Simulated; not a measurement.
Relax this structure to zero stress and force, keeping its symmetry:

```xyz
8
Lattice="3.3056 0.0000 0.0000 -1.6528 2.8627 0.0000 0.0000 0.0000 10.8252" Properties=species:S:1:pos:R:3 pbc="T T T"
In    0.0000    0.0000   10.8093
Ga    1.6528    0.9542    2.8090
Ga    1.6528    0.9542    7.9891
Ga    0.0000    0.0000    5.3934
N     1.6528    0.9542    0.8656
N     1.6528    0.9542    6.0184
N     0.0000    0.0000    3.4255
N     0.0000    0.0000    8.6079
```

All numbers below come from DFT PBE, scalar-relativistic, plane waves, PAW.

Plane waves to 420 eV, a k mesh through Γ of 12×12×4 on the computed 8-atom cell and Gaussian smearing (0.02 eV); no spin polarisation.

Question: What does it relax to?

Answer: The volume drops by 0.01 Å³/atom to 12.80 Å³/atom, and the energy changes by under 0.1 meV/atom. Final structure:
Space group P3m1 (No. 156). a = 3.304 Å, b = 3.304 Å, c = 10.831 Å, α = 90.00°, β = 90.00°, γ = 120.00°
| atom | site | symmetry | x | y | z |
| --- | --- | --- | --- | --- | --- |
| In | 1a | 3m. | 0.0000 | 0.0000 | 0.9983 |
| Ga | 1c | 3m. | 0.6667 | 0.3333 | 0.2592 |
| Ga | 1c | 3m. | 0.6667 | 0.3333 | 0.7380 |
| Ga | 1a | 3m. | 0.0000 | 0.0000 | 0.4985 |
| N | 1c | 3m. | 0.6667 | 0.3333 | 0.0796 |
| N | 1c | 3m. | 0.6667 | 0.3333 | 0.5561 |
| N | 1a | 3m. | 0.0000 | 0.0000 | 0.3166 |
| N | 1a | 3m. | 0.0000 | 0.0000 | 0.7955 |

A run of the PBE cell relaxation behind this (8 atoms in its input) took 76 s (wall time) on 2 threads of Arm Neoverse V1, with a peak memory of 0.54 GiB. The command was `dft run input.yaml --threads 2 --pin off --max-ram 5120MiB --backend cpu --events-out ev --progress --plain --runs-dir out`. The host was shared, and the program was a development build.
